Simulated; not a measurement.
Crystal: CuCl.

```
CELL_PARAMETERS angstrom
3.91000 0.00000 0.00000
-1.95500 3.38616 0.00000
0.00000 0.00000 6.42000
ATOMIC_POSITIONS crystal
Cu 0.66667 0.33333 0.50000
Cu 0.33333 0.66667 0.00000
Cl 0.66667 0.33333 0.88500
Cl 0.33333 0.66667 0.38500
```

```yaml
Program: an electronic-structure code
Task: relaxation of cell and atoms
Functional: RPBE
Dispersion: D4
Potentials_or_basis: built-in PAW
Cutoff: "420 eV (not typed: the program's choice for these potentials)"
k_mesh: 8 × 8 × 4
Occupations: fermi-dirac, width 0.05 eV
Spin: no spin polarisation
```

At the start: volume 21.25 Å³/atom.

Q: Where does the relaxation end?

A: It ends after 8 steps and the volume is 19.00 Å³/atom (-10.6 %); space group P6_3mc (No. 186, to 0.05 Å).

Step by step:
```csv
step,energy change (eV),largest force (eV/Å),volume (Å³)
1,0.0000,0.0495,85.00
2,-0.0833,0.0696,81.39
3,-0.1297,0.0029,74.69
4,-0.1407,0.0214,76.33
5,-0.1438,0.0112,76.19
6,-0.1448,0.0033,76.06
7,-0.1450,0.0013,75.98
8,-0.1406,0.0010,75.98
```

Final structure:
```cif
data_structure
_symmetry_space_group_name_H-M 'P 1'
_symmetry_Int_Tables_number 1
_cell_length_a 3.7255
_cell_length_b 3.7255
_cell_length_c 6.3216
_cell_angle_alpha 90.000
_cell_angle_beta 90.000
_cell_angle_gamma 120.000
_cell_volume 75.98
loop_
_atom_site_label
_atom_site_type_symbol
_atom_site_fract_x
_atom_site_fract_y
_atom_site_fract_z
_atom_site_occupancy
Cu1 Cu 0.66667 0.33333 0.51245 1
Cu2 Cu 0.33333 0.66667 0.01245 1
Cl1 Cl 0.66667 0.33333 0.87255 1
Cl2 Cl 0.33333 0.66667 0.37255 1
```

Caveat: the plane-wave basis is chosen anew once the cell has moved, so the energies of steps on either side of that aren't comparable; the volume moved by -11 % from the deposited cell, more than functionals usually miss; the PAW data sets come from PBE, with cores solved anew for the run's functional, which leaves a small shift of forces and pressure.

Timing: a run of the RPBE+D4 cell relaxation behind this (4 atoms in its input) took 37 s of wall time on one thread of Intel Xeon at 2.3 GHz, with a peak memory of 0.39 GiB. Launch command: `dft run input.yaml --threads 1 --pin off --max-ram 3584MiB --backend cpu --events-out ev --progress --plain --runs-dir out`. The host was shared, so the time is rough. The program was a development build.
